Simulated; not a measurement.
**SrFeO3: the effect of functional**

The system is SrFeO3.

```
Sr Fe O
1.0
     3.82881    0.00000    0.00000
     0.00000    3.82881    0.00000
     0.00000    0.00000    3.82881
Sr Fe O
1 1 3
Direct
  0.00000 0.00000 0.00000
  0.50000 0.50000 0.50000
  0.50000 0.50000 0.00000
  0.50000 0.00000 0.50000
  0.00000 0.50000 0.50000
```

The cell is a database's computed one.

Alike in all runs:

| Property | Result |
| --- | --- |
| Program | unnamed code |
| Task | band structure |
| Potentials or basis | built-in PAW |
| k mesh | 5 × 5 × 5 |
| Occupations | fermi-dirac, width 0.05 eV |
| Spin | collinear spin, ferromagnetic start |
| Starting moments | [0.0, 3.0, 0.0, 0.0, 0.0] μB |

Task: One run gave: pressure -0.7 GPa; moment 3.80 μB. Which functional did it use?
A. r2SCAN
B. BLYP
C. revPBE

Result: A.

```csv
functional,cutoff,pressure (GPa),moment (μB)
revPBE,420 eV (not typed: the program's choice for these potentials),4.0,3.11
BLYP,420 eV (not typed: the program's choice for these potentials),6.0,3.09
r2SCAN,500 eV (not typed: the program's choice for these potentials),-0.7,3.80
```

Caveats: a cell with one magnetic atom can't hold antiferromagnetic order, which such compounds often take; the PAW data sets come from PBE, with cores solved anew for the run's functional, which leaves a small shift of forces and pressure; the magnetic or orbital state may not be the lowest (some runs).

Runs at the PBE level aren't shown here.

Wall time of the runs with 5 atoms in the input: BLYP band structure, 6.4 s; revPBE band structure, 8.8 s; r2SCAN band structure, 13 s. They ran on 2 threads of Intel Xeon Platinum 8259CL (Skylake/Cascade Lake). Launch command: `dft run input.yaml --threads 2 --pin off --max-ram 5632MiB --backend cpu --events-out ev --progress --plain --runs-dir out`. Each time covers all that its run computed. The hosts were shared with other jobs. The program was a development build.
